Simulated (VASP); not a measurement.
Here is a VASP 6.6.1 calculation.

Contents of INCAR:

```
  PREC = Accurate
  ENCUT = 450
  EDIFF = 1E-5
  ISMEAR = 0
  SIGMA = 0.03
  LREAL = Auto
  LASPH = T
  NELM = 120
  ALGO = Normal
  ISIF = 2
  LWAVE = F
  LCHARG = F
  ISPIN = 2
  MAGMOM = 0 0 0 0 0 0 0 0 0 0 0 0.25 0.25 0.25 0 0 0 0 0 0.25 0 0 0
  LORBIT = 11
  NUPDOWN = 1
  GGA = PS
  NELECT = 93.0
  KPAR = 4
```

KPOINTS

```
Automatic mesh
0
Gamma
  2 3 3
```

POSCAR

```
Si11C12
1.0
    0.0000000000      6.5370000000      6.5370000000
    4.3580000000      0.0000000000      4.3580000000
    4.3580000000      4.3580000000      0.0000000000
Si C
11 12
Direct
    0.0000000000      0.0000000000      0.5000000000
    0.0000000000      0.5000000000      0.0000000000
    0.0000000000      0.5000000000      0.5000000000
    0.3333330000      0.0000000000      0.0000000000
    0.3333330000      0.0000000000      0.5000000000
    0.3333330000      0.5000000000      0.0000000000
    0.3333330000      0.5000000000      0.5000000000
    0.6666670000      0.0000000000      0.0000000000
    0.6666670000      0.0000000000      0.5000000000
    0.6666670000      0.5000000000      0.0000000000
    0.6666670000      0.5000000000      0.5000000000
    0.0833333333      0.1250000000      0.1250000000
    0.0833333333      0.1250000000      0.6250000000
    0.0833333333      0.6250000000      0.1250000000
    0.0833333333      0.6250000000      0.6250000000
    0.4166663333      0.1250000000      0.1250000000
    0.4166663333      0.1250000000      0.6250000000
    0.4166663333      0.6250000000      0.1250000000
    0.4166663333      0.6250000000      0.6250000000
    0.7500003333      0.1250000000      0.1250000000
    0.7500003333      0.1250000000      0.6250000000
    0.7500003333      0.6250000000      0.1250000000
    0.7500003333      0.6250000000      0.6250000000
```

Potentials or basis: VASP PAW PBE potentials, release 64 (Si, C).

Launch:

```sh
$ cat potpaw_PBE.64/Si/POTCAR potpaw_PBE.64/C/POTCAR > POTCAR
$ mpirun -np 4 vasp_std > vasp.out
```

Problem. What does it give for the largest force?

Solution. 1.785 eV/Å.

Forces on the atoms (eV/Å):
```
Si   0.034  0.024 -0.102
Si   0.034 -0.102  0.024
Si   0.065 -0.004 -0.004
Si   0.186 -0.684 -0.684
Si   0.671 -0.197 -0.633
Si   0.671 -0.633 -0.197
Si   0.144 -0.185 -0.185
Si  -0.045  0.906  0.906
Si  -0.823 -0.022  0.853
Si  -0.823  0.853 -0.022
Si  -0.185  0.145  0.145
C    0.825  0.877  0.877
C   -0.891 -0.810  0.872
C   -0.891  0.872 -0.810
C   -0.028  0.024  0.024
C   -0.287  0.233  0.233
C    0.024  0.062  0.042
C    0.024  0.042  0.062
C   -0.195  0.120  0.120
C    1.034 -1.030 -1.030
C    0.093 -0.129 -0.224
C    0.093 -0.224 -0.129
C    0.271 -0.139 -0.139
```

Caveat: the k mesh is coarse (spacing up to 0.42 Å⁻¹), so the values aren't converged; the PAW data sets were made with another functional, which shifts forces and pressure a little; the total moment is fixed, so each spin has its own Fermi level.

Time and hardware: the PBEsol single point behind this (23 atoms in its input) took 90 s of wall time on 4 MPI ranks of Intel Xeon 6975P-C (Granite Rapids). The host was shared, so the time is rough.
